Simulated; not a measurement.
# Band structure of NaWO₃

```yaml
crystal:
  lattice:
    - [3.85000, 0.00000, 0.00000]
    - [0.00000, 3.85000, 0.00000]
    - [0.00000, 0.00000, 3.85000]
  atoms:
    - { symbol: Na, position: [0.00000, 0.00000, 0.00000] }
    - { symbol: W, position: [0.50000, 0.50000, 0.50000] }
    - { symbol: O, position: [0.50000, 0.50000, 0.00000] }
    - { symbol: O, position: [0.00000, 0.50000, 0.50000] }
    - { symbol: O, position: [0.50000, 0.00000, 0.50000] }
```

Atoms are numbered in the order listed.

The geometry is COD entry 1010419, unchecked; take it as a test cell. It is an old determination, and later ones may differ.

Spin polarisation is left out, and whether a magnetic state lies lower isn't shown here.

Spin–orbit coupling is left out, though it moves levels of the heavy atoms by tenths of an eV or more.

The calculation used DFT, PBE, all-electron LAPW, scalar-relativistic.

The runs use a Γ-centred 8×8×8 k mesh, Fermi–Dirac smearing of 0.08 eV, basis error target 1 meV/atom, no spin polarisation.

Points in fractions of the reciprocal vectors of this cell: Γ (0, 0, 0), X (0, 0.5, 0), M (0.5, 0.5, 0), R (0.5, 0.5, 0.5). The path joins them by straight lines in the order Γ–X–M–Γ–R–X–R–M; legs that retrace an earlier one aren't tabulated. Energies are in eV from the Fermi level.

Q: Is there a gap?

A: none: with an odd electron count and no spin polarisation the bands can't all be full, a metal in this set-up (spin order or a larger cell could open a gap).

Q: List the levels between -5 and 5 eV at the symmetry points.

A: 
Γ: -4.41 (×3), -4.05 (×3), -1.72 (×3), 2.09, 3.25 (×2)
X: -4.80, -4.15 (×2), -1.63, 1.49 (×2), 3.27, 4.96
M: -3.24, 1.53 (×2), 2.89, 4.52
R: -3.22 (×3), 2.93 (×3), 4.67

Run time: the run behind this (5 atoms in its input) took 53 s on 2 threads (processor not recorded). The program was a development build.
